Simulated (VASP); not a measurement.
Wanted: the native input for a VASP 6.6.1 run.

```yaml
Task: relaxation of cell and atoms
Functional: PBE
Potentials_or_basis: VASP PAW PBE potentials, release 64 (Ga_d, Ni)
Cutoff: 600 eV
k_mesh: 14 × 14 × 14
Occupations: gaussian, width 0.1 eV
Spin: no spin polarisation
Dipole_correction: no
Further_INCAR_settings: ALGO = Normal; EDIFF = 1e-06; IBRION = 2; EDIFFG = -0.005; NSW = 100; ISIF = 3
```

The structure of GaNi lies in POSCAR:

```
GaNi
1.0
    2.8775810200      0.0000000000      0.0000000000
    0.0000000000      2.8775810200      0.0000000000
    0.0000000000      0.0000000000      2.8775810200
Ga Ni
1 1
Direct
    0.0000000000      0.0000000000      0.0000000000
    0.5000000000      0.5000000000      0.5000000000
```

The cell comes from a database or a generator and needn't be the stable form of this composition.

One way to write it, as run:

INCAR

```
SYSTEM = GaNi
PREC     = Accurate       ! precision mode
ENCUT    = 600            ! plane-wave cutoff, eV
EDIFF    = 1E-6           ! SCF threshold, eV
ISMEAR   = 0              ! smearing method
SIGMA    = 0.1            ! smearing width, eV
LREAL    = .False.        ! projectors in reciprocal space
LASPH    = .True.         ! aspherical terms in the spheres
NELM     = 100            ! most SCF steps
ALGO     = Normal         ! electronic algorithm
ISIF     = 3              ! what is computed and relaxed
LWAVE    = .False.        ! write WAVECAR
LCHARG   = .False.        ! write CHGCAR
GGA      = PE             ! functional
IBRION   = 2              ! ionic algorithm
NSW      = 100            ! ionic steps
EDIFFG   = -0.005         ! ionic threshold
```

KPOINTS

```
Automatic mesh
0
Gamma
  14 14 14
  0 0 0
```

Potentials or basis: VASP PAW PBE potentials, release 64 (Ga_d, Ni).

Run with:

```console
$ cat potpaw_PBE.64/Ga_d/POTCAR potpaw_PBE.64/Ni/POTCAR > POTCAR
$ mpirun -np 1 vasp_std > vasp.out
```

It gave:

The relaxed volume is 12.43 Å³/atom, the relaxed cell is a = 2.919 Å, b = 2.919 Å, c = 2.919 Å, α = 90.00°, β = 90.00°, γ = 90.00° and the space group after relaxing (to 0.05 Å) is Pm-3m (No. 221). The energy gained by relaxing is 11.5 meV/atom and the ionic steps are 11. The pressure after relaxing is 0.1 GPa and the band gap on the k mesh is none (metal or under the smearing width).

Wall time 77 s on 1 thread of Intel(R) Xeon(R) Platinum 8488C (Sapphire Rapids), on a shared host, peak memory 0.19 GiB.
